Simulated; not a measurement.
## Relativistic treatment of ThTe

```
Th Te
1.0
     3.82700    0.00000    0.00000
     0.00000    3.82700    0.00000
     0.00000    0.00000    3.82700
Th Te
1 1
Direct
  0.00000 0.00000 0.00000
  0.50000 0.50000 0.50000
```

Atoms are numbered in the order listed.

Conventional cell: a = 3.827 Å, b = 3.827 Å, c = 3.827 Å, α = 90.00°, β = 90.00°, γ = 90.00°. Th (atom 1) is surrounded by 8 Te at 3.31 Å. Te (atom 2) is surrounded by 8 Th at 3.31 Å.

The cell is COD entry 9008792, as deposited and not checked against the literature; nothing was relaxed.

One fixed cell is solved with PBE by all-electron LAPW under different relativistic treatments. Pressure is positive in compression.

Settings: a Γ-centred 9×9×9 k mesh, Fermi–Dirac smearing of 0.05 eV, basis error target 0.5 meV/atom, no spin polarisation.

| setting | P (GPa) |
| --- | --- |
| scalar-relativistic | 1.89 |
| non-relativistic | 5.54 |
| with spin–orbit coupling | 1.87 |
| scalar-relativistic, point nuclei | 1.88 |
| scalar-relativistic, inner shells corrected to Dirac | 1.90 |

Timing: 5 timed runs behind this (inputs of 2 atoms) took 10 s to 2.7 min of wall time each (median 12 s), on one thread (processor not recorded). The program was a development build.
